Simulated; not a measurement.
Geometry optimisation: input, command and trajectory.

```yaml
crystal:
  lattice:
    - [7.693088, -0.085063, -0.307412]
    - [-0.085063, 7.619731, 0.070399]
    - [-0.307412, 0.070399, 7.255667]
  atoms:
    - { symbol: Zr, position: [0.9243696877, 0.1782302421, 0.7631483175] }
    - { symbol: Zr, position: [0.1586094152, 0.6668854442, 0.3566185376] }
    - { symbol: Zr, position: [0.5999859535, 0.8252540132, 0.5621528567] }
    - { symbol: Zr, position: [0.1712054264, 0.796181696, 0.8411869101] }
    - { symbol: Zr, position: [0.7410892657, 0.0247462541, 0.1245070459] }
    - { symbol: Zr, position: [0.0658507804, 0.285155376, 0.3729937761] }
    - { symbol: Zr, position: [0.5259151074, 0.6698979398, 0.1081193157] }
    - { symbol: Zr, position: [0.2244746693, 0.3968769634, 0.9632975411] }
    - { symbol: Zr, position: [0.7160365883, 0.4719418415, 0.4694363968] }
    - { symbol: Zr, position: [0.8954504135, 0.5386467896, 0.0557969676] }
    - { symbol: Zr, position: [0.4304028505, 0.1942554215, 0.6731160576] }
    - { symbol: S, position: [0.0039916276, 0.5061962783, 0.6580187502] }
    - { symbol: S, position: [0.3636237591, 0.4083117608, 0.3028562372] }
    - { symbol: S, position: [0.4211419564, 0.5524747316, 0.7102410026] }
    - { symbol: S, position: [0.8359046072, 0.7475722073, 0.3108338407] }
    - { symbol: S, position: [0.4842061741, 0.9308565424, 0.8734689664] }
    - { symbol: S, position: [0.6691087031, 0.3063566912, 0.9358418118] }
    - { symbol: S, position: [0.8382518139, 0.8379492271, 0.8369963563] }
    - { symbol: S, position: [0.0707040673, 0.1065977574, 0.0756556909] }
    - { symbol: S, position: [0.7102042136, 0.1470041445, 0.4534647066] }
    - { symbol: S, position: [0.3897203041, 0.9020664181, 0.2929880015] }
    - { symbol: S, position: [0.1342693247, 0.0265497823, 0.5842034361] }
  symmetry: { detect: false }
basis:
  ecutwfc: 420
kpoints:
  mp_grid: { grid: [2, 2, 2], shift: [0.5, 0.5, 0.5] }
hamiltonian:
  xc: pbe
scf:
  occupations: { method: gaussian, width: 0.1 }
  lower_state_search: "off"
output:
  forces: true
  stress: true
  eigenvalues: true
relax:
  adjacent_minimum: "off"
  f_tol: 0.04
  max_steps: 70
  cell: { stress_tol: 0.3 }
```

```bash
dft run input.yaml --threads 2 --pin off --max-ram 5120MiB --backend cpu --events-out ev --progress --plain --runs-dir out
```

The calculation used DFT PBE, scalar-relativistic, plane waves, PAW.

Of 11 frames 9 are shown, positions in Å and forces in eV/Å; the SCF threshold varies from step to step. Steps run on the plane waves of an earlier cell, with a Pulay correction in the pressure. The basis is chosen afresh for the last frame, the zero of the energies, and can be on the way; energy and pressure step there, also at an unchanged geometry. The mark taken_back stands on steps that the optimiser undid.

```xyz
22
Lattice="7.6931 -0.0851 -0.3074 -0.0851 7.6197 0.0704 -0.3074 0.0704 7.2557" Properties=species:S:1:pos:R:3:forces:R:3 pbc="T T T" step=1 free_energy_over_end_meV_per_atom=87.63 pressure_GPa=1.41
Zr    6.8615    1.3332    5.2655   -0.8030    0.0450    0.0350
Zr    1.0538    5.0931    2.5857    0.5950    0.5320    0.6610
Zr    4.3727    6.2768    3.9524   -0.0840    0.1940    0.4750
Zr    0.9908    6.1113    6.1068   -0.0520   -0.0240   -0.1480
Zr    5.6609    0.1343    0.6773    0.2270    0.2020   -0.1480
Zr    0.3677    2.1935    2.7062   -0.2230   -0.4320    0.4290
Zr    3.9557    5.0673    0.6700   -0.4540   -0.6570    0.1960
Zr    1.3970    3.0728    6.9483    0.1570    0.2510    0.0800
Zr    5.3241    3.5682    3.2192   -0.6540    0.1750   -0.5800
Zr    6.8258    4.0321    0.1675   -0.8160   -0.1250   -1.4480
Zr    3.0877    1.4909    4.7653    0.2750    0.5830   -0.8500
S    -0.2146    3.9031    4.8088    0.5740   -0.0350    0.2080
S     2.6696    3.1016    2.1144    0.9290    0.4290   -0.2610
S     2.9745    4.2239    5.0627    0.1670    0.0250    0.0540
S     6.2715    5.6471    2.0510   -0.9640    0.3990    0.3460
S     3.3773    7.1132    6.2543   -0.6000   -0.2840    0.5290
S     4.8338    2.3433    6.6060   -0.2280    0.3850    0.3790
S     6.1202    6.3726    5.8743    0.7240   -0.2590    0.5470
S     0.5116    0.8116    0.5347    0.0730   -0.3670    0.0950
S     5.3118    1.0916    3.0822    0.1830   -0.2660    0.5410
S     2.8314    6.8610    2.0695    0.0730    0.0100   -0.2480
S     0.8511    0.2320    4.1994    0.9000   -0.7810   -0.8930
22
Lattice="7.7206 -0.1656 -0.1555 -0.1620 7.7367 0.0815 -0.1695 0.0876 7.1629" Properties=species:S:1:pos:R:3:forces:R:3 pbc="T T T" step=2 free_energy_over_end_meV_per_atom=37.52 pressure_GPa=-0.67
Zr    6.9506    1.2532    5.3297   -0.1250    0.0560    0.0450
Zr    1.0852    5.2266    2.6618   -0.1530   -0.0710   -0.0140
Zr    4.3975    6.3722    4.0650    0.0820   -0.1480    0.2070
Zr    1.0464    6.1842    6.0380    0.3340   -0.0010   -0.2140
Zr    5.7018    0.1077    0.7691   -0.3420    0.0160    0.0180
Zr    0.4205    2.1755    2.7202   -0.2540    0.1660    0.1270
Zr    3.8798    5.0511    0.7499   -0.0490    0.2340   -0.0530
Zr    1.5120    3.1469    6.9203   -0.3760    0.1070   -0.1120
Zr    5.3389    3.5696    3.2517   -0.3530    0.2250   -0.0870
Zr    6.6972    4.0544    0.1501    0.2960   -0.2290   -0.1810
Zr    3.2150    1.5184    4.7028    0.1910    0.1640   -0.3770
S    -0.1442    3.9423    4.7599    0.2150   -0.0520    0.1290
S     2.7511    3.1866    2.1418   -0.0530    0.0720    0.0460
S     3.0741    4.2664    5.0736    0.1380    0.1030    0.1320
S     6.2080    5.6980    2.1455   -0.2040   -0.0110    0.0980
S     3.3754    7.2182    6.3148   -0.2020    0.0210    0.1220
S     4.8975    2.3568    6.6498   -0.2670   -0.2220    0.1350
S     6.2473    6.3989    5.9803   -0.0740    0.0420   -0.0050
S     0.5283    0.7842    0.5332    0.2420   -0.1130    0.0980
S     5.4153    1.0509    3.2020    0.2760   -0.1020    0.1510
S     2.8641    6.9420    2.1117    0.4080   -0.0450    0.0900
S     1.0124    0.1599    4.0928    0.2700   -0.2120   -0.3540
22
Lattice="7.6197 -0.2884 0.0329 -0.2802 7.8568 0.0652 0.0054 0.0812 7.0220" Properties=species:S:1:pos:R:3:forces:R:3 pbc="T T T" step=3 free_energy_over_end_meV_per_atom=12.63 pressure_GPa=1.14
Zr    6.9938    1.0930    5.4557    0.1390    0.1900   -0.0550
Zr    1.0069    5.3447    2.5455   -0.2380    0.1860   -0.1080
Zr    4.4057    6.4146    4.1731   -0.0690    0.0320   -0.3070
Zr    1.1024    6.2177    5.8019    0.1800   -0.2190    0.0300
Zr    5.5418    0.0044    0.9629   -0.4190   -0.0780    0.1640
Zr    0.3945    2.2349    2.7035   -0.1820   -0.0800    0.1450
Zr    3.7997    5.1001    0.6676    0.2120    0.1190   -0.3140
Zr    1.5346    3.1807    6.8308    0.3420   -0.1730   -0.1060
Zr    5.2417    3.5845    3.3183   -0.0700   -0.1640    0.0000
Zr    6.5171    3.9211    0.2358    0.3120    0.0130   -0.0100
Zr    3.2493    1.5133    4.6034   -0.2000    0.0710    0.0820
S    -0.0871    3.9789    4.6701    0.2390    0.0950    0.0430
S     2.7041    3.3114    2.1611   -0.0980   -0.1160    0.2060
S     3.2040    4.2778    5.1602   -0.0040    0.0200    0.1030
S     6.0640    5.6766    2.2021    0.1430   -0.0980    0.2330
S     3.2882    7.3607    6.2641   -0.2650    0.0840    0.0360
S     4.8775    2.2079    6.7001   -0.0970   -0.2240   -0.0120
S     6.1946    6.3466    6.0865   -0.2460    0.0170   -0.0090
S     0.5443    0.7289    0.6004    0.2280    0.1010   -0.1640
S     5.5074    1.0187    3.3464    0.0970    0.0010   -0.1160
S     2.9653    6.9620    2.1574   -0.0180    0.0940    0.1860
S     1.1144    0.1016    3.9042    0.0140    0.1270   -0.0270
22
Lattice="7.5839 -0.3701 0.0944 -0.3608 7.9290 0.0272 0.0665 0.0489 7.0899" Properties=species:S:1:pos:R:3:forces:R:3 pbc="T T T" step=5 free_energy_over_end_meV_per_atom=2.43 pressure_GPa=-0.05
Zr    7.0256    1.0212    5.5809   -0.0390    0.0450   -0.0040
Zr    0.9099    5.3991    2.5524   -0.0050   -0.0340   -0.0120
Zr    4.3137    6.4139    4.1916   -0.0550    0.0410   -0.0670
Zr    1.0534    6.1811    5.7698    0.0080   -0.0570   -0.0250
Zr    5.4752   -0.0452    1.0682   -0.0150   -0.0380   -0.0360
Zr    0.3864    2.2375    2.7336   -0.0640   -0.0810   -0.0050
Zr    3.7938    5.1689    0.5847    0.1270    0.0110   -0.1010
Zr    1.6548    3.1316    6.9088    0.0050    0.0290    0.0370
Zr    5.2095    3.5136    3.3395   -0.0230   -0.0250   -0.0850
Zr    6.5191    3.8715    0.2646   -0.0020   -0.0860   -0.0090
Zr    3.2204    1.4630    4.7205   -0.0230    0.0550    0.0730
S    -0.0390    3.9751    4.6995   -0.0100    0.0370    0.0000
S     2.6575    3.3918    2.1886    0.0660    0.0230    0.0320
S     3.2804    4.2266    5.2242    0.0280   -0.0140   -0.0130
S     5.9749    5.6412    2.2504    0.0560    0.0410    0.0820
S     3.1655    7.3716    6.2945   -0.0340    0.0550   -0.0140
S     4.9014    2.0986    6.8301    0.0500   -0.0100    0.0840
S     6.0555    6.2872    6.1950   -0.0530    0.0090    0.0810
S     0.5621    0.7722    0.5948   -0.0370   -0.0300   -0.0480
S     5.5078    0.9558    3.4574   -0.0180    0.0020    0.0080
S     2.8977    6.9756    2.1676   -0.0020   -0.0420   -0.0210
S     1.1114    0.0764    3.9414    0.0400    0.0680    0.0440
22
Lattice="7.5113 -0.4739 0.1441 -0.4580 8.1569 0.0742 0.1163 0.1002 7.1009" Properties=species:S:1:pos:R:3:forces:R:3 pbc="T T T" step=6 free_energy_over_end_meV_per_atom=5.54 pressure_GPa=-0.36 taken_back
Zr    6.9884    1.0249    5.6708   -0.2110    0.1000    0.0020
Zr    0.8345    5.4056    2.4942    0.0470    0.0980    0.2870
Zr    4.2439    6.5755    4.2801   -0.0730    0.0420   -0.1320
Zr    1.0264    6.3018    5.6673   -0.0750    0.0790    0.0860
Zr    5.4274   -0.1640    1.1466   -0.0720   -0.0800    0.0840
Zr    0.3661    2.3328    2.7810   -0.0710   -0.1310   -0.1850
Zr    3.6687    5.3111    0.5846    0.3460   -0.0610   -0.0190
Zr    1.5915    3.3315    6.9495   -0.0530   -0.0240   -0.1170
Zr    5.1055    3.5591    3.3045   -0.1330   -0.2050    0.1030
Zr    6.3693    3.9313    0.2962   -0.0170   -0.0930   -0.0740
Zr    3.1964    1.5566    4.9461    0.2540    0.0030   -0.0130
S    -0.1159    4.0997    4.6944    0.1400    0.0580    0.0380
S     2.6310    3.4802    2.1615   -0.1040    0.0610    0.1330
S     3.3170    4.3118    5.2646   -0.0170    0.0780   -0.0410
S     5.9037    5.7765    2.3660   -0.0870   -0.2170   -0.0880
S     3.0715    7.5577    6.3691   -0.0940   -0.0410   -0.1290
S     4.9197    2.0652    6.9798   -0.0370    0.1370    0.1460
S     5.9919    6.4553    6.3003   -0.0450    0.0140   -0.0720
S     0.5427    0.8952    0.6421   -0.0240    0.0770    0.0370
S     5.3913    0.9669    3.5448    0.0600    0.0650   -0.1560
S     2.7680    7.0312    2.2444    0.1650    0.1550    0.0640
S     1.1859    0.2220    4.0051    0.1010   -0.1140    0.0470
22
Lattice="7.5472 -0.4088 0.1234 -0.3973 8.0061 0.0357 0.0954 0.0595 7.0994" Properties=species:S:1:pos:R:3:forces:R:3 pbc="T T T" step=7 free_energy_over_end_meV_per_atom=1.06 pressure_GPa=0.05
Zr    6.9857    1.0264    5.6254   -0.0370    0.0610   -0.0500
Zr    0.8890    5.3944    2.5499    0.0550    0.0400    0.0350
Zr    4.2782    6.4681    4.2150   -0.0190    0.0390   -0.0310
Zr    1.0436    6.2086    5.7321   -0.0480    0.0100   -0.0050
Zr    5.4474   -0.0988    1.1059    0.0080   -0.0040   -0.0240
Zr    0.3728    2.2590    2.7396   -0.0010   -0.0750    0.0250
Zr    3.7724    5.2098    0.5653   -0.0410    0.0120    0.0190
Zr    1.6464    3.1958    6.9302   -0.0170    0.0200    0.0020
Zr    5.1640    3.5105    3.3169   -0.0360   -0.0620    0.0080
Zr    6.4652    3.8824    0.2791    0.0660    0.0340    0.0130
Zr    3.2278    1.5048    4.8320    0.0880    0.0250    0.0270
S    -0.0587    4.0111    4.6960    0.0010   -0.0060   -0.0130
S     2.6476    3.4246    2.1834   -0.0290    0.0390    0.0150
S     3.3082    4.2525    5.2392   -0.0010   -0.0620   -0.0290
S     5.9500    5.6734    2.3012   -0.0080   -0.0010   -0.0340
S     3.1237    7.4288    6.3169    0.0090   -0.0250    0.0200
S     4.9027    2.0831    6.9345   -0.0290   -0.0090    0.0140
S     6.0145    6.3329    6.2387    0.0230   -0.0060    0.0040
S     0.5450    0.8181    0.5950    0.0310   -0.0010    0.0250
S     5.4597    0.9515    3.4892    0.0090    0.0290    0.0300
S     2.8573    6.9825    2.1837   -0.0360   -0.0390   -0.0410
S     1.1566    0.1376    3.9865    0.0110   -0.0190   -0.0120
22
Lattice="7.5066 -0.4327 0.1209 -0.4208 8.0626 0.0129 0.0954 0.0389 7.1300" Properties=species:S:1:pos:R:3:forces:R:3 pbc="T T T" step=9 free_energy_over_end_meV_per_atom=0.37 pressure_GPa=-0.10
Zr    6.9228    1.0257    5.6498   -0.0250   -0.0170   -0.0050
Zr    0.8633    5.4159    2.5635   -0.0100   -0.0060   -0.0060
Zr    4.2103    6.4783    4.1866   -0.0270   -0.0100    0.0100
Zr    1.0016    6.2274    5.7031    0.0430    0.0410    0.0050
Zr    5.4311   -0.1437    1.1146   -0.0130    0.0090    0.0170
Zr    0.3781    2.2461    2.7527    0.0170    0.0160   -0.0110
Zr    3.7230    5.2463    0.5262   -0.0230   -0.0080   -0.0250
Zr    1.6056    3.2268    6.9379    0.0110    0.0150   -0.0120
Zr    5.0966    3.4708    3.2807   -0.0050    0.0120   -0.0010
Zr    6.4189    3.9251    0.2471   -0.0010   -0.0270   -0.0170
Zr    3.2721    1.4938    4.9440   -0.0010    0.0240    0.0190
S    -0.0920    4.0176    4.6917   -0.0100    0.0100    0.0220
S     2.6052    3.4787    2.1507   -0.0180   -0.0020   -0.0110
S     3.3138    4.2226    5.2318    0.0240    0.0120    0.0150
S     5.8872    5.6666    2.2934    0.0160   -0.0300   -0.0340
S     3.0896    7.4243    6.3182   -0.0260   -0.0550   -0.0010
S     4.8828    2.0504    7.0397    0.0170   -0.0080    0.0240
S     5.9539    6.3543    6.2271    0.0200   -0.0100   -0.0080
S     0.5555    0.8511    0.5864   -0.0060    0.0010    0.0280
S     5.4243    0.9247    3.5055    0.0100   -0.0080   -0.0140
S     2.8009    7.0069    2.1477    0.0300    0.0340    0.0340
S     1.1861    0.1603    4.0385   -0.0230    0.0070   -0.0280
22
Lattice="7.5025 -0.4371 0.1237 -0.4255 8.0647 0.0020 0.0980 0.0288 7.1285" Properties=species:S:1:pos:R:3:forces:R:3 pbc="T T T" step=10 free_energy_over_end_meV_per_atom=0.26 pressure_GPa=0.02
Zr    6.9133    1.0160    5.6510    0.0090   -0.0200    0.0000
Zr    0.8597    5.4169    2.5566   -0.0180   -0.0040   -0.0110
Zr    4.2038    6.4667    4.1771   -0.0050   -0.0100   -0.0060
Zr    1.0005    6.2284    5.6857    0.0060    0.0160    0.0170
Zr    5.4320   -0.1547    1.1198    0.0020    0.0240    0.0080
Zr    0.3792    2.2465    2.7497    0.0180   -0.0050   -0.0030
Zr    3.7153    5.2464    0.5169   -0.0170   -0.0030    0.0040
Zr    1.6034    3.2222    6.9279   -0.0310    0.0180   -0.0090
Zr    5.0871    3.4563    3.2708   -0.0110    0.0090   -0.0070
Zr    6.4095    3.9232    0.2336    0.0190   -0.0070   -0.0010
Zr    3.2785    1.4848    4.9599   -0.0050   -0.0080   -0.0010
S    -0.0990    4.0164    4.6848    0.0170   -0.0030    0.0100
S     2.5982    3.4838    2.1406   -0.0050   -0.0030   -0.0020
S     3.3256    4.2086    5.2292   -0.0050   -0.0080   -0.0190
S     5.8795    5.6510    2.2792    0.0030   -0.0080    0.0010
S     3.0873    7.4087    6.3111   -0.0160   -0.0220   -0.0160
S     4.8809    2.0311    7.0561    0.0270    0.0100    0.0190
S     5.9524    6.3414    6.2149   -0.0160    0.0250   -0.0080
S     0.5559    0.8544    0.5860    0.0040   -0.0060   -0.0080
S     5.4223    0.9140    3.5072    0.0060   -0.0040    0.0010
S     2.7972    7.0091    2.1430    0.0180    0.0120    0.0130
S     1.1863    0.1617    4.0333   -0.0020   -0.0040    0.0180
22
Lattice="7.5025 -0.4371 0.1237 -0.4255 8.0647 0.0020 0.0980 0.0288 7.1285" Properties=species:S:1:pos:R:3:forces:R:3 pbc="T T T" step=11 free_energy_over_end_meV_per_atom=0.00 pressure_GPa=0.03
Zr    6.9133    1.0160    5.6510    0.0090   -0.0200    0.0000
Zr    0.8597    5.4169    2.5566   -0.0180   -0.0040   -0.0110
Zr    4.2038    6.4667    4.1771   -0.0050   -0.0100   -0.0060
Zr    1.0005    6.2284    5.6857    0.0060    0.0160    0.0170
Zr    5.4320   -0.1547    1.1198    0.0020    0.0240    0.0080
Zr    0.3792    2.2465    2.7497    0.0180   -0.0050   -0.0030
Zr    3.7153    5.2464    0.5169   -0.0170   -0.0020    0.0040
Zr    1.6034    3.2222    6.9279   -0.0310    0.0180   -0.0090
Zr    5.0871    3.4563    3.2708   -0.0110    0.0090   -0.0070
Zr    6.4095    3.9232    0.2336    0.0190   -0.0060   -0.0010
Zr    3.2785    1.4848    4.9599   -0.0050   -0.0080   -0.0010
S    -0.0990    4.0164    4.6848    0.0170   -0.0030    0.0100
S     2.5982    3.4838    2.1406   -0.0050   -0.0030   -0.0020
S     3.3256    4.2086    5.2292   -0.0040   -0.0080   -0.0190
S     5.8795    5.6510    2.2792    0.0030   -0.0080    0.0010
S     3.0873    7.4087    6.3111   -0.0160   -0.0220   -0.0160
S     4.8809    2.0311    7.0561    0.0270    0.0090    0.0190
S     5.9524    6.3414    6.2149   -0.0160    0.0250   -0.0080
S     0.5559    0.8544    0.5860    0.0040   -0.0060   -0.0090
S     5.4223    0.9140    3.5072    0.0060   -0.0040    0.0010
S     2.7972    7.0091    2.1430    0.0180    0.0120    0.0130
S     1.1863    0.1617    4.0333   -0.0020   -0.0030    0.0180
```

It took 3.3 min on 2 threads of Arm Neoverse V2, on a shared host, peak memory 0.9 GiB.

The k mesh is coarse.